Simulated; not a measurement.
Runs of the program on ScF3. Symmetry: Pm-3m, No. 221, cubic system. The conventional cell has a = 4.012 Å, b = 4.012 Å, c = 4.012 Å, α = 90.00°, β = 90.00°, γ = 90.00°. Around Sc (site symmetry m-3m) lie 6 F at 2.01 Å. F (site symmetry 4/mmm) is surrounded by 2 Sc at 2.01 Å.

```tsv
task	level	cell	cutoff (eV)	smearing	points for each segment of the path	gap on the mesh (eV)	pressure (GPa)
single point	PBE	as given	420	gaussian 0.013 eV	-	6.37	3.7
single point	PBE	as given	420	gaussian 0.025 eV	-	6.37	3.7
relaxation of cell and atoms	RPBE	relaxed	420	fermi-dirac 0.05 eV	-	(b)	0.0
band structure	RPBE	as given	420	fermi-dirac 0.05 eV	14	6.44	6.6
band structure	r2SCAN	as given	500	fermi-dirac 0.05 eV	14	(a)	1.4
single point	PBE	as given	420	gaussian 0.021 eV	-	6.37	3.7
single point	PBE	as given	420	gaussian 0.012 eV	-	6.37	3.7
single point	PBE	as given	420	gaussian 0.022 eV	-	6.37	3.7
```

Alike in all rows: potentials or basis built-in PAW; no spin polarisation; k mesh 7 × 7 × 7.

Task: Estimate the missing entries.

Result: (a) 7.09; (b) 6.06.

Caveats: odd divisions of the mesh miss points on the zone boundary, where band edges often lie, so the gap on the mesh can be too wide (some runs); the PAW data sets come from PBE, with cores solved anew for the run's functional, which leaves a small shift of forces and pressure (some runs); the plane-wave basis is chosen anew once the cell has moved, so the energies of steps on either side of that aren't comparable (some runs).

A k mesh can miss the band edges.

Wall time of the runs with 4 atoms in the input: PBE single point (5 runs), 1.1 to 1.3 s each; RPBE band structure, 4.1 s; r2SCAN band structure, 5.2 s; RPBE cell relaxation, 11 s. They ran on 2 threads of Intel Xeon at 2.7 GHz. Launch command: `dft run input.yaml --threads 2 --pin off --max-ram 5632MiB --backend cpu --events-out ev --progress --plain --runs-dir out`. The times give a sense of scale, and aren't a controlled comparison. The hosts were shared, and the program was a development build.
